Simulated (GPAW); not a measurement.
Runs of GPAW 26.7.0 on GaAs. It takes space group P6_3mc (No. 186, hexagonal). The conventional cell has a = 3.994 Å, b = 3.994 Å, c = 6.586 Å, α = 90.00°, β = 90.00°, γ = 120.00°. Around As (site symmetry 3m) lie 4 Ga at 2.45 to 2.46 Å. Ga (site symmetry 3m) is surrounded by 4 As at 2.45 to 2.46 Å. Measurements of this composition are mostly on another form, of space group No. 216.

```tsv
task	level	potentials or basis	cell	k mesh	cutoff (eV)	smearing	maxiter	exx fractions	response ecut	response k mesh	response bands	other keys	mesh quality	gap on the mesh (eV)	pressure (GPa)	relaxed volume (Å³/atom)	largest force (eV/Å)
one-shot levels on a semilocal density	r2SCAN	GPAW PAW data sets (gpaw-data 1.2.1), pw	as given	6 × 6 × 3	400	fermi-dirac 0.05 eV	80	r2SCAN0 0.25, r2SCANh 0.1, r2SCAN50 0.5	-	-	-	several, not listed	not flagged	1.02	-	-	-
single point	PBE	GPAW PAW data sets (gpaw-data 1.2.1), pw	as given	4 × 4 × 2	600	fermi-dirac 0.05 eV	60	-	-	-	-	several, not listed	coarse	0.53	3.8	-	(b)
dielectric tensor	PBE	GPAW PAW data sets (gpaw-data 1.2.1), pw	as given	6 × 6 × 4	400	fermi-dirac 0.001 eV	150	-	80 eV	19 × 19 × 10	40	-	not flagged	0.53	-	-	-
relaxation of cell and atoms	PBEsol+D3	PAW data sets generated in the run's folder for this functional, pw	relaxed to 10 GPa	6 × 6 × 3	600	fermi-dirac 0.05 eV	150	-	-	-	-	-	not flagged	1.00	10.0	-	-
relaxation of cell and atoms	TPSS	GPAW PAW data sets (gpaw-data 1.2.1), pw	relaxed to -1 GPa	6 × 6 × 3	600	fermi-dirac 0.05 eV	150	-	-	-	-	-	not flagged	(a)	-0.7	-	0.02
relaxation of cell and atoms	PW91	PAW data sets generated in the run's folder for this functional, pw	relaxed	6 × 6 × 3	600	fermi-dirac 0.05 eV	150	-	-	-	-	-	not flagged	0.10	0.0	23.93	0.01
relaxation of cell and atoms	PBEsol+D3(BJ)	PAW data sets generated in the run's folder for this functional, pw	relaxed	6 × 6 × 3	600	fermi-dirac 0.05 eV	150	-	-	-	-	-	not flagged	0.60	0.0	22.34	0.01
relaxation of cell and atoms	BLYP+D4	PAW data sets generated in the run's folder for this functional, pw	relaxed	6 × 6 × 3	600	fermi-dirac 0.05 eV	150	-	-	-	-	-	not flagged	(c)	0.0	23.15	-
```

Alike in all rows: no spin polarisation.

Fill in the values left out.

(a) 0.30; (b) 0.04; (c) 0.23.

Caveats: some runs use coarse meshes; the real-space grid changes only in steps as the cell moves (some runs); an odd mesh through Γ misses points on the zone boundary, where band edges often lie (some runs); the PAW data sets were made with another functional, which shifts forces and pressure a little (some runs); energy and the plain gap are those of the semilocal run (some runs); the hybrids' values are one shot on its orbitals and mesh (some runs); the dielectric constant isn't converged in the k mesh (some runs); the gap is small at this level, which inflates the dielectric constant (some runs).

A k mesh can miss the band edges, and the runs leave out spin-orbit coupling on As, Ga.

Cost: 8 timed runs behind this (inputs of 4 atoms) took 11 s to 12 min of wall time each (median 1.9 min), on one thread of Arm Neoverse V1. Among them: PBE single point, 11 s; PBEsol+D3(BJ) cell relaxation, 82 s; BLYP+D4 cell relaxation, 1.8 min; PW91 cell relaxation, 1.9 min; PBEsol+D3 cell relaxation, 2 min; TPSS cell relaxation, 8.4 min. The times give a sense of scale, and aren't a controlled comparison. The hosts were shared, so the times are rough.
